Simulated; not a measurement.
# LaI (P6_3/mmc): zero-pressure volume and bulk modulus with revPBE

One table from this session's results is given with a row withheld; the runs are named, their logs left out.

Method: DFT revPBE, scalar-relativistic, plane waves, PAW.

1 further run of the same task is left out (set aside as unsound or not needed).

### The structure to begin with

Symmetry: P6_3/mmc, No. 194, hexagonal system. The conventional cell has a = 3.938 Å, b = 3.938 Å, c = 9.667 Å, α = 90.00°, β = 90.00°, γ = 120.00°. La (site symmetry -3m) has 6 I at 3.32 Å as nearest neighbours. Around I (site symmetry -6m2) lie 6 La at 3.32 Å.

Coordinates:

```
La I
1.0
     3.93830    0.00000    0.00000
    -1.96915    3.41067    0.00000
     0.00000    0.00000    9.66717
La I
2 2
Direct
  0.00000 0.00000 0.00000
  0.00000 0.00000 0.50000
  0.33333 0.66667 0.25000
  0.66667 0.33333 0.75000
```

At PBE, an earlier run found 1.10 GPa for this cell of 32.463 Å³/atom (8×8×4 mesh), metallic.

Set-up of the first run:

input.yaml

```yaml
crystal:
  lattice:
    - [3.9383017191, 0.0, 0.0]
    - [-1.9691508596, 3.4106693365, 0.0]
    - [0.0, 0.0, 9.6671703696]
  atoms:
    - { symbol: La, position: [0.0, 0.0, 0.0] }
    - { symbol: La, position: [0.0, 0.0, 0.5] }
    - { symbol: I, position: [0.3333333333, 0.6666666667, 0.25] }
    - { symbol: I, position: [0.6666666667, 0.3333333333, 0.75] }
basis:
  ecutwfc: 420
  ecutrho_ratio: 4
kpoints:
  mp_grid: { grid: [8, 8, 4] }
hamiltonian:
  xc: revpbe
scf:
  occupations: { method: gaussian, width: 0.05 }
output:
  forces: true
  stress: true
  eigenvalues: true
relax:
  f_tol: 0.02
  max_steps: 40
  cell: { stress_tol: 0.2, fix: [volume] }
```

Started as:

```console
dft run input.yaml --threads 4 --pin off --max-ram 6144MiB --backend cpu --events-out ev --progress --plain --runs-dir out
```

Steps of the session up to this table: At the given cell; Stepping to 32.958 Å³/atom; Stepping to 34.242 Å³/atom; Stepping to 34.257 Å³/atom; Volume × 0.98 of the new zero; Volume × 1.02 of the new zero; Volume × 0.96 of the new zero; Volume × 1.04 of the new zero.

One table of the session follows, with a row left open; its other results are not shown here.

It belongs to the step «Energy and pressure against volume». 

| volume (Å³/atom) | energy (meV/atom) | pressure (GPa) |
| --- | --- | --- |
| 32.887 | 6.92 | 1.68 |
| 33.572 | ? | ? |
| 34.257 | 0.00 | 0.00 |
| 34.942 | 1.41 | -0.70 |
| 35.628 | 5.69 | -1.32 |

Estimate the missing values for volume (Å³/atom) = 33.572.

Worked estimate for «energy (meV/atom)». A straight line through the neighbours (32.887, 6.92) and (34.257, 0.00) gives 6.92 + (0.00 − 6.92) × (33.572 − 32.887) / (34.257 − 32.887) = 3.46; a parabola fitted to 3 rows on both sides gives 1.84.

**Answer.** energy (meV/atom): 1.68; pressure (GPa): 0.79. In «energy (meV/atom)» the line misses by +1.78 and the parabola by +0.16.

Wall-clock times with 4 atoms in the input, where recorded: revPBE fixed-volume relaxation (8 runs), 4 to 6.3 s each; PBE fixed-volume relaxation, 7.1 s. They ran on 4 threads of Intel Xeon Platinum 8559C (Emerald Rapids). Each time covers all that its run computed. The hosts were shared with other jobs. The program was a development build.
